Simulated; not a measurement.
RbCl: convergence with n extra bands

Crystal: RbCl.

```
Rb Cl
1.0
     3.93597    0.00000    0.00000
     0.00000    3.93597    0.00000
     0.00000    0.00000    3.93597
Rb Cl
1 1
Direct
  0.00000 0.00000 0.00000
  0.50000 0.50000 0.50000
```

Measurements of this composition are mostly on another form, of space group No. 225.

| Quantity | Value |
| --- | --- |
| Program | unnamed code |
| Task | convergence study |
| Functional | PBEsol |
| Potentials or basis | all-electron LAPW, scalar-relativistic |
| Cutoff | 121 eV (chosen from the basis error) |
| Basis error allowed | 0.001 eV/atom |
| k mesh | 7 × 7 × 7 |
| Occupations | fermi-dirac, width 0.05 eV |
| Spin | no spin polarisation |

These are the settings of the first run; the series varies n extra bands, with any setting tied to it.

Hardware: 1 thread of Intel(R) Xeon(R) Processor @ 2.70GHz (shared host).

| n extra bands | energy less the tightest run, at zero smearing (meV/atom) | SCF cycles | CPU time (s) | peak memory (GiB) |
| --- | --- | --- | --- | --- |
| 1 | 0.01 | 8 | 3.6 | 0.26 |
| 2 | 0.00 | 8 | 5.8 | 0.26 |
| 4 | 0.00 | 8 | 5.6 | 0.26 |
| 8 | 0.00 | 8 | 6.3 | 0.27 |
| 16 | 0.00 | 7 | 7.1 | 0.27 |
| 32 | 0.00 | 7 | 7.4 | 0.29 |

Against the tightest run, the energy stays within 1 meV/atom from 1 on. The tightest run that finished is the yardstick and may itself not be fully converged.
